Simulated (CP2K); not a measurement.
# P2Ru (Pnnm) in CP2K: settings compared

The runs below take P2Ru through band structure, with PBEsol, LDA, r2SCAN, TB-mBJ.

Program: CP2K 2026.2. These are calculated values, not measurements. Logs are shortened: lines on timing, memory, paths and dates and some standing lists are left out, and cuts for length are marked.

### Step 1. The crystal as given

Symmetry: Pnnm, No. 58, orthorhombic system. Conventional cell: a = 5.117 Å, b = 5.891 Å, c = 2.871 Å, α = 90.00°, β = 90.00°, γ = 90.00°. Around Ru (site symmetry 2/m) lie 6 P at 2.35 to 2.37 Å. Around P (site symmetry m) lie 1 P at 2.23 Å and 3 Ru at 2.35 to 2.37 Å.

### Step 2. Band structure, PBEsol

Input file p2ru_bands.inp:

```
&GLOBAL
  PROJECT p2ru_bands
  RUN_TYPE ENERGY_FORCE
  PRINT_LEVEL LOW
&END GLOBAL
&FORCE_EVAL
  METHOD QS
  STRESS_TENSOR ANALYTICAL
  &DFT
    BASIS_SET_FILE_NAME BASIS_MOLOPT_UZH
    POTENTIAL_FILE_NAME POTENTIAL_UZH
    &MGRID
      CUTOFF 450
      REL_CUTOFF 60
      NGRIDS 5
    &END MGRID
    &QS
      METHOD GPW
      EPS_DEFAULT 1.0E-10
    &END QS
    &KPOINTS
      SCHEME MONKHORST-PACK 5 5 9
      GAMMA_CENTERED T
      SYMMETRY T
      SYMMETRY_BACKEND SPGLIB
    &END KPOINTS
    &SCF
      SCF_GUESS ATOMIC
      EPS_SCF 1.0E-6
      MAX_SCF 100
      ADDED_MOS 24
      CHOLESKY OFF
      EPS_EIGVAL 1.0E-7
      &DIAGONALIZATION ON
        ALGORITHM STANDARD
      &END DIAGONALIZATION
      &MIXING ON
        METHOD BROYDEN_MIXING
        ALPHA 0.4
        BETA 1.5
        NBUFFER 8
      &END MIXING
      &SMEAR ON
        METHOD FERMI_DIRAC
        ELECTRONIC_TEMPERATURE 580.23
      &END SMEAR
    &END SCF
    &XC
      &XC_FUNCTIONAL
        &GGA_X_PBE_SOL
        &END GGA_X_PBE_SOL
        &GGA_C_PBE_SOL
        &END GGA_C_PBE_SOL
      &END XC_FUNCTIONAL
    &END XC
    &PRINT
      &KPOINTS ON
      &END KPOINTS
      &MULLIKEN ON
      &END MULLIKEN
      &MO ON
        ENERGIES T
        OCCUPATION_NUMBERS T
        &EACH
          QS_SCF 0
        &END EACH
        ADD_LAST NUMERIC
      &END MO
      &LOWDIN ON
      &END LOWDIN
      &HIRSHFELD ON
        SHAPE_FUNCTION DENSITY
      &END HIRSHFELD
      &BAND_STRUCTURE
        FILE_NAME bands.bs
        ADDED_MOS 2
        &KPOINT_SET
          UNITS B_VECTOR
          NPOINTS 8
          SPECIAL_POINT GAMMA 0.00000000 0.00000000 0.00000000
          SPECIAL_POINT X 0.00000000 0.00000000 0.50000000
          SPECIAL_POINT S 0.50000000 0.00000000 0.50000000
          SPECIAL_POINT Y 0.50000000 0.00000000 0.00000000
          SPECIAL_POINT GAMMA 0.00000000 0.00000000 0.00000000
          SPECIAL_POINT Z 0.00000000 0.50000000 0.00000000
          SPECIAL_POINT U 0.00000000 0.50000000 0.50000000
          SPECIAL_POINT R 0.50000000 0.50000000 0.50000000
          SPECIAL_POINT T 0.50000000 0.50000000 0.00000000
          SPECIAL_POINT Z 0.00000000 0.50000000 0.00000000
        &END KPOINT_SET
        &KPOINT_SET
          UNITS B_VECTOR
          NPOINTS 8
          SPECIAL_POINT Y 0.50000000 0.00000000 0.00000000
          SPECIAL_POINT T 0.50000000 0.50000000 0.00000000
        &END KPOINT_SET
        &KPOINT_SET
          UNITS B_VECTOR
          NPOINTS 8
          SPECIAL_POINT U 0.00000000 0.50000000 0.50000000
          SPECIAL_POINT X 0.00000000 0.00000000 0.50000000
        &END KPOINT_SET
        &KPOINT_SET
          UNITS B_VECTOR
          NPOINTS 8
          SPECIAL_POINT S 0.50000000 0.00000000 0.50000000
          SPECIAL_POINT R 0.50000000 0.50000000 0.50000000
        &END KPOINT_SET
      &END BAND_STRUCTURE
    &END PRINT
  &END DFT
  &SUBSYS
    &CELL
      A 5.1169000000 0.0000000000 0.0000000000
      B 0.0000000000 5.8915000000 0.0000000000
      C 0.0000000000 0.0000000000 2.8709000000
      PERIODIC XYZ
    &END CELL
    &COORD
      SCALED
      Ru  0.5000000000 0.5000000000 0.5000000000
      Ru  0.0000000000 0.0000000000 0.0000000000
      P   0.3383000000 0.8727000000 0.5000000000
      P   0.6617000000 0.1273000000 0.5000000000
      P   0.8383000000 0.6273000000 0.0000000000
      P   0.1617000000 0.3727000000 0.0000000000
    &END COORD
    &KIND Ru
      BASIS_SET TZVP-MOLOPT-PBE-GTH-q16
      POTENTIAL GTH-PBE-q16
    &END KIND
    &KIND P
      BASIS_SET TZVP-MOLOPT-PBE-GTH-q5
      POTENTIAL GTH-PBE-q5
    &END KIND
    &PRINT
      &ATOMIC_COORDINATES ON
      &END ATOMIC_COORDINATES
      &CELL ON
      &END CELL
    &END PRINT
  &END SUBSYS
  &PRINT
    &FORCES ON
    &END FORCES
    &STRESS_TENSOR ON
    &END STRESS_TENSOR
  &END PRINT
&END FORCE_EVAL
```

Potentials or basis: POTENTIAL_UZH Ru GTH-PBE-q16, P GTH-PBE-q5; TZVP-MOLOPT-PBE-GTH basis.

Run with:

```bash
> OMP_NUM_THREADS=1 mpirun -n 4 cp2k.psmp -i p2ru_bands.inp -o p2ru_bands.out
```

p2ru_bands.out:

```text

 CP2K| version string:                                       CP2K version 2026.2
 CP2K| Input file name                                            p2ru_bands.inp

 GLOBAL| Force Environment number                                              1
 GLOBAL| Basis set file name                                    BASIS_MOLOPT_UZH
 GLOBAL| Potential file name                                       POTENTIAL_UZH
 GLOBAL| MM Potential file name                                     MM_POTENTIAL
 GLOBAL| Coordinate file name                                      __STD_INPUT__
 GLOBAL| Method name                                                        CP2K
 GLOBAL| Project name                                                 p2ru_bands
 GLOBAL| Run type                                                   ENERGY_FORCE
 GLOBAL| FFT library                                                       FFTW3
 GLOBAL| Diagonalization library                                       ScaLAPACK
 GLOBAL| Cholesky decomposition library                                ScaLAPACK
 GLOBAL| DGEMM library                                                      BLAS
 GLOBAL| Direct generalized diagonalization requested                          F
 GLOBAL| Matrix multiplication library                                 ScaLAPACK
 GLOBAL| Global print level                                                  LOW
 GLOBAL| Total number of message passing processes                             4
 GLOBAL| Number of threads for this process                                    1
 GLOBAL| CPU model name           Intel(R) Xeon(R) Platinum 8259CL CPU @ 2.50GHz

 CELL| Volume [angstrom^3]:                                            86.546773
 CELL| Vector a [angstrom]:       5.117     0.000     0.000   |a| =     5.116900
 CELL| Vector b [angstrom]:       0.000     5.892     0.000   |b| =     5.891500
 CELL| Vector c [angstrom]:       0.000     0.000     2.871   |c| =     2.870900
 CELL| Angle (b,c), alpha [degree]:                                    90.000000
 CELL| Angle (a,c), beta  [degree]:                                    90.000000
 CELL| Angle (a,b), gamma [degree]:                                    90.000000
 CELL| Numerically orthorhombic:                                             YES
 CELL| Periodicity                                                           XYZ

 CELL_REF| Volume [angstrom^3]:                                        86.546773
 CELL_REF| Vector a [angstrom     5.117     0.000     0.000   |a| =     5.116900
 CELL_REF| Vector b [angstrom     0.000     5.892     0.000   |b| =     5.891500
 CELL_REF| Vector c [angstrom     0.000     0.000     2.871   |c| =     2.870900
 CELL_REF| Angle (b,c), alpha [degree]:                                90.000000
 CELL_REF| Angle (a,c), beta  [degree]:                                90.000000
 CELL_REF| Angle (a,b), gamma [degree]:                                90.000000
 CELL_REF| Numerically orthorhombic:                                         YES
 CELL_REF| Periodicity                                                       XYZ

[... 8 lines left out ...]
 TOTAL NUMBERS AND MAXIMUM NUMBERS

  Total number of            - Atomic kinds:                                   2
                             - Atoms:                                          6
                             - Shell sets:                                     6
                             - Shells:                                        50
                             - Primitive Cartesian functions:                 30
                             - Cartesian basis functions:                    154
                             - Spherical basis functions:                    138

  Maximum angular momentum of- Orbital basis functions:                        3
                             - Local part of the GTH pseudopotential:          2
                             - Non-local part of the GTH pseudopotential:      4

 MODULE QUICKSTEP: ATOMIC COORDINATES IN ANGSTROM

   Atom Kind Element         X             Y             Z       Z(eff)     Mass
      1    1 Ru   44      2.558450      2.945750      1.435450  16.0000 101.0700
      2    1 Ru   44      0.000000      0.000000      0.000000  16.0000 101.0700
      3    2 P    15      1.731047      5.141512      1.435450   5.0000  30.9738
      4    2 P    15      3.385853      0.749988      1.435450   5.0000  30.9738
      5    2 P    15      4.289497      3.695738      0.000000   5.0000  30.9738
      6    2 P    15      0.827403      2.195762      0.000000   5.0000  30.9738

 SCF PARAMETERS         Density guess:                                    ATOMIC
[... 121 lines left out ...]

  Total energy:                                              -214.65396176807650
  Total energy (extrapolated to T->0):                       -214.65396064360399

 MO| EIGENVALUES AND OCCUPATION NUMBERS FOR K POINT 1
 MO|
 MO|  Index      Eigenvalue [a.u.]        Eigenvalue [eV]             Occupation
 MO|      1              -2.234675             -60.808586               2.000000
 MO|      2              -2.234674             -60.808567               2.000000
 MO|      3              -1.148650             -31.256362               2.000000
 MO|      4              -1.148650             -31.256343               2.000000
 MO|      5              -1.142069             -31.077274               2.000000
 MO|      6              -1.142066             -31.077189               2.000000
[... 770 lines left out ...]
 MO|     49               1.021078              27.784945               0.000000
 MO|     50               1.047672              28.508592               0.000000
 MO| Sum:                                                              52.000000
 MO| E(Fermi):            0.423622 a.u.         11.527352 eV

 [... the levels of further k-points ...]

 !-----------------------------------------------------------------------------!
                     Mulliken Population Analysis

 #  Atom  Element  Kind  Atomic population                           Net charge
       1     Ru       1         16.578302                             -0.578302
       2     Ru       1         16.578305                             -0.578305
       3     P        2          4.710849                              0.289151
       4     P        2          4.710848                              0.289152
       5     P        2          4.710848                              0.289152
       6     P        2          4.710849                              0.289151
 # Total charge                             52.000000                 -0.000000

 !-----------------------------------------------------------------------------!

 !-----------------------------------------------------------------------------!
                           Hirshfeld Charges

  #Atom  Element  Kind  Ref Charge     Population                    Net charge
      1       Ru     1      16.000         15.946                         0.054
      2       Ru     1      16.000         15.946                         0.054
      3       P      2       5.000          5.027                        -0.027
      4       P      2       5.000          5.027                        -0.027
      5       P      2       5.000          5.027                        -0.027
      6       P      2       5.000          5.027                        -0.027

  Total Charge                                                           -0.000
 !-----------------------------------------------------------------------------!

 LOWDIN POPULATION ANALYSIS

 #  Atom  Element  Kind  Atomic population                           Net charge
       1     Ru       1         17.946141                             -1.946141
       2     Ru       1         17.902080                             -1.902080
       3     P        2          4.033442                              0.966558
       4     P        2          4.033442                              0.966558
       5     P        2          4.042448                              0.957552
       6     P        2          4.042448                              0.957552
 # Total charge                             52.000000                 -0.000000

 KPOINTS| Band Structure Calculation
 KPOINTS| Number of k-point sets                                               4
 KPOINTS| Number of added MOs/bands                                            2
 KPOINTS| Number of k-points in set    1                                      73
 KPOINTS| In units of b-vector [2pi/Bohr]
 KPOINTS| Special point     1       GAMMA     0.000000     0.000000     0.000000
 KPOINTS| Special point     2           X     0.000000     0.000000     0.500000
 KPOINTS| Special point     3           S     0.500000     0.000000     0.500000
 KPOINTS| Special point     4           Y     0.500000     0.000000     0.000000
 KPOINTS| Special point     5       GAMMA     0.000000     0.000000     0.000000
 KPOINTS| Special point     6           Z     0.000000     0.500000     0.000000
 KPOINTS| Special point     7           U     0.000000     0.500000     0.500000
 KPOINTS| Special point     8           R     0.500000     0.500000     0.500000
 KPOINTS| Special point     9           T     0.500000     0.500000     0.000000
 KPOINTS| Special point    10           Z     0.000000     0.500000     0.000000
 KPOINTS| Number of k-points in set    2                                       9
 KPOINTS| In units of b-vector [2pi/Bohr]
 KPOINTS| Special point     1           Y     0.500000     0.000000     0.000000
 KPOINTS| Special point     2           T     0.500000     0.500000     0.000000
 KPOINTS| Number of k-points in set    3                                       9
 KPOINTS| In units of b-vector [2pi/Bohr]
 KPOINTS| Special point     1           U     0.000000     0.500000     0.500000
 KPOINTS| Special point     2           X     0.000000     0.000000     0.500000
 KPOINTS| Number of k-points in set    4                                       9
 KPOINTS| In units of b-vector [2pi/Bohr]
 KPOINTS| Special point     1           S     0.500000     0.000000     0.500000
 KPOINTS| Special point     2           R     0.500000     0.500000     0.500000

 ENERGY| Total FORCE_EVAL ( QS ) energy [hartree]           -214.653962298678437

 FORCES| Atomic forces [hartree/bohr]
 FORCES|   Atom     x               y               z               |f|
 FORCES|      1 -9.34310008E-09 -6.46528695E-09 -2.77305820E-09   1.16954395E-08
 FORCES|      2  1.06475020E-08 -3.97688278E-09  6.38761841E-10   1.13838883E-08
 FORCES|      3 -1.53717960E-03 -4.08708640E-03  2.06051108E-09   4.36660009E-03
 FORCES|      4  1.53716225E-03  4.08709416E-03  2.05862601E-09   4.36660125E-03
 FORCES|      5 -1.53704473E-03  4.08717160E-03 -8.33388476E-10   4.36663236E-03
 FORCES|      6  1.53706111E-03 -4.08716775E-03 -8.36115422E-10   4.36663453E-03
 FORCES| Sum     3.21329385E-10  1.16128772E-09  3.15336839E-10
 FORCES| Total atomic force                                       1.24550353E-09

 STRESS| Analytical stress tensor [bar]
 STRESS|                        x                   y                   z
 STRESS|      x        7.41617791025E+03   4.20885062210E-03   4.59189705050E-04
 STRESS|      y        4.20885062210E-03  -4.76494462967E+03   2.42644435952E-04
 STRESS|      z        4.59189705050E-04   2.42644435952E-04   1.20087987050E+04
 STRESS| 1/3 Trace                                             4.88667732851E+03
 STRESS| Determinant                                          -4.24363051069E+11

 STRESS| Eigenvectors and eigenvalues of the analytical stress tensor [bar]
 STRESS|                        1                   2                   3
 STRESS| Eigenvalues  -4.76494462967E+03   7.41617791026E+03   1.20087987050E+04
 STRESS|      x          -0.000000345522      1.000000000000      0.000000099984
 STRESS|      y           1.000000000000      0.000000345522      0.000000014466
 STRESS|      z          -0.000000014466     -0.000000099984      1.000000000000
```

Run time: 41 s. Hardware: 4 MPI ranks of Intel Xeon Platinum 8259CL at 2.50GHz (Skylake/Cascade Lake), shared host.

What came out:

* Free energy: -5841.0314 eV
* Pressure: 0.5 GPa
* Largest force: 0.225 eV/Å
* Band gap on the k mesh: 0.65 eV, indirect (least direct gap 1.00 eV)
* Band gap along the path: 0.49 eV, indirect (least direct gap 1.24 eV)
* Mulliken charges: Ru -0.58; P +0.29 e
* Hirshfeld charges: Ru +0.05; P -0.03 e

Forces in eV/Å, atoms in the order of the input:
```
Ru   0.000  0.000  0.000
Ru   0.000  0.000  0.000
P   -0.079 -0.210  0.000
P    0.079  0.210  0.000
P   -0.079  0.210  0.000
P    0.079 -0.210  0.000
```

Levels at the corners of the path, in eV from the valence-band top:
```tsv
point	band 23	band 24	band 25	band 26	band 27	band 28	band 29	band 30
Γ	-1.21	-0.85	-0.51	-0.23	1.60	3.13	3.55	3.98
X	-1.11	-1.11	-0.93	-0.93	1.18	1.18	3.09	3.09
S	-2.10	-2.10	-1.24	-1.24	2.09	2.09	3.41	3.41
Y	-1.08	-1.08	-0.48	-0.48	3.92	3.92	3.93	3.93
Γ	-1.21	-0.85	-0.51	-0.23	1.60	3.13	3.55	3.98
Z	-0.63	-0.63	-0.59	-0.59	2.82	2.82	3.12	3.12
U	-1.98	-1.98	0.00	0.00	1.38	1.38	1.98	1.98
R	-1.54	-1.54	-0.29	-0.29	1.58	1.58	2.79	2.79
T	-0.51	-0.51	-0.37	-0.37	2.70	2.70	4.15	4.15
Z	-0.63	-0.63	-0.59	-0.59	2.82	2.82	3.12	3.12
Y	-1.08	-1.08	-0.48	-0.48	3.92	3.92	3.93	3.93
T	-0.51	-0.51	-0.37	-0.37	2.70	2.70	4.15	4.15
U	-1.98	-1.98	0.00	0.00	1.38	1.38	1.98	1.98
X	-1.11	-1.11	-0.93	-0.93	1.18	1.18	3.09	3.09
S	-2.10	-2.10	-1.24	-1.24	2.09	2.09	3.41	3.41
R	-1.54	-1.54	-0.29	-0.29	1.58	1.58	2.79	2.79
```

Caveat: Mulliken charges move with the basis; the potentials were made for another functional, which shifts forces and pressure; the mesh misses the band edges, which the band path finds closer together; the basis of atomic orbitals isn't converged, which shifts pressures, moduli and gaps.

(Continued in part 2 of 3.)
